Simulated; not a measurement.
**Calculated quadrupolar parameters for Li3SbS4**

The cell is a computed structure from the Materials Project (it need not be an observed phase), taken as it stands.

Space group Cc (No. 9); a = 12.4254, b = 8.0073, c = 6.9195 Å, β = 90.20°.

```csv
site,Wyckoff,site symmetry,x,y,z
Li1,4a,1,0.2150,0.8744,0.3721
Li3,4a,1,0.4526,0.1169,0.3176
Li4,4a,1,0.7838,0.9006,0.1122
Sb,4a,1,0.5186,0.6551,0.2878
S9,4a,1,0.8115,0.1744,0.9507
S10,4a,1,0.1878,0.1579,0.5166
S11,4a,1,0.6007,0.1757,0.5429
S12,4a,1,0.4004,0.1602,0.9676
```

One atom of each set is listed; the run and its k-mesh use a cell of 16 atoms with edges of 7.39, 7.39, 6.92 Å.

The numbers come from a DFT calculation (r2SCAN, plane waves and PAW, scalar-relativistic, 500 eV cutoff, Γ-centred 4×4×4 k-points, Fermi–Dirac smearing 0.02 eV).

V_zz is the principal component of the electric field gradient with the largest magnitude, η = (V_xx − V_yy)/V_zz and C_Q = eQV_zz/h.

⁷Li: I = 3/2, Q = -40.10 mb; ¹²³Sb: I = 7/2, Q = -692.0 mb; S-33: I = 3/2, Q = -69.40 mb. Quadrupole moments are those of Pyykkö's year-2017 table.

(1) Give the quadrupolar parameters of the distinct sites.

## Answers

(1) 

| site | atoms | first shell | V_zz (10²¹ V/m²) | η | C_Q (MHz) |
| --- | --- | --- | --- | --- | --- |
| Li1 | 2 | 4 S at 2.41–2.50 Å | -0.077 | 0.33 | 0.074 |
| Li3 | 2 | 4 S at 2.45–2.59 Å | -0.099 | 0.51 | 0.096 |
| Li4 | 2 | 4 S at 2.40–2.61 Å; also 1 Li at 2.89 Å | -0.085 | 0.59 | 0.082 |
| Sb | 2 | 3 S at 2.40–2.63 Å | -28.8 | 0.85 | 481 |
| S9 | 2 | 1 S at 2.09 Å, 3 Li at 2.44–2.59 Å | 29.2 | 0.13 | -48.9 |
| S10 | 2 | 1 S at 2.09 Å, 2 Li at 2.50 Å, 1 Sb at 2.63 Å | 22.7 | 0.79 | -38.0 |
| S11 | 2 | 1 Sb at 2.40 Å, 3 Li at 2.40–2.45 Å | 15.90 | 0.01 | -26.7 |
| S12 | 2 | 4 Li at 2.41–2.61 Å, 1 Sb at 2.43 Å | 14.31 | 0.08 | -24.0 |

The structure holds S–S bonds (2.09 Å). At S11 and S12 V_zz points along its one bond to Sb (within 4°) in each case. At S9 V_zz points along its shortest bond, to S (within 4°).

The largest force is 0.4 eV/Å, so the atoms aren't at the calculated equilibrium and relaxing them would move these values. Without spin–orbit coupling (the program notes it for Sb) the gradients can shift by some per cent, and by up to a factor of two, as the program warns. With these PAW files V_zz is typically within 2 to 3 % of all-electron values, but misses above 10 % occur on Li, Sb.

Time and hardware: the run behind this (16 atoms in its input) took 2.5 min of wall time on one thread of Arm Neoverse V2. Command: `dft run input.yaml --threads 1 --pin off --max-ram 2560MiB --backend cpu --events-out ev --progress --plain --runs-dir out`. The host was shared, and the program was a development build.
